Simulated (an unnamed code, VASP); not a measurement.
**H: VASP beside the unnamed code**

```xyz
1
Lattice="2.6496 0.0000 0.0000 0.0000 2.6496 0.0000 0.0000 0.0000 0.9805" Properties=species:S:1:pos:R:3 pbc="T T T"
H     0.0000    0.0000    0.4902
```

Alike in both runs: task relaxation of cell and atoms; functional PBE; k mesh 10 × 10 × 26; occupations fermi-dirac, width 0.05 eV; no spin polarisation.

|  | VASP | unnamed code |
| --- | --- | --- |
| version | VASP 6.6.1 | unnamed code |
| potentials or method | VASP PAW PBE potentials, release 64 (H) | unnamed-code PAW |
| plane-wave cutoff (eV) | 600 | 420 |
| valence electrons in the cell | 1 | 1 |

VASP gave:

- gap on the k mesh at the Fermi level, each at its own relaxed structure (eV): none
- relaxed volume (Å³/atom): 9.08
- relaxed cell length with the largest relative difference (Å): 3.037
- energy change over the relaxation (meV/atom): -14

Estimate the unnamed code's values.

gap on the k mesh at the Fermi level, each at its own relaxed structure (eV): none; relaxed volume (Å³/atom): 11.49; relaxed cell length with the largest relative difference (Å): 3.413; energy change over the relaxation (meV/atom): -20.

A gap of «none» marks a metal or a gap that the smearing closes. One of these differences is far larger than is usual between the two programs; its cause wasn't traced.

Caveats: the volume moved by over 15 %; the plane-wave basis is chosen anew once the cell has moved, so the energies of steps on either side of that aren't comparable (unnamed code).

Time and hardware:

|  | VASP | unnamed code |
| --- | --- | --- |
| wall time | not given | 11 s |
| run on | 1 core | 2 threads |
| processor | Intel Xeon 6975P-C (Granite Rapids) | Arm Neoverse V2 |
| launch command | `mpirun -np 1 vasp_std > vasp.out` | `dft run input.yaml --threads 2 --pin off --max-ram 5632MiB --backend cpu --events-out ev --progress --plain --runs-dir out` |

Each run was timed once on a shared host, so it is rough. The unnamed code's time covers its whole relaxation, of 17 steps. The unnamed code was a development build. These times show the scale of the cost.
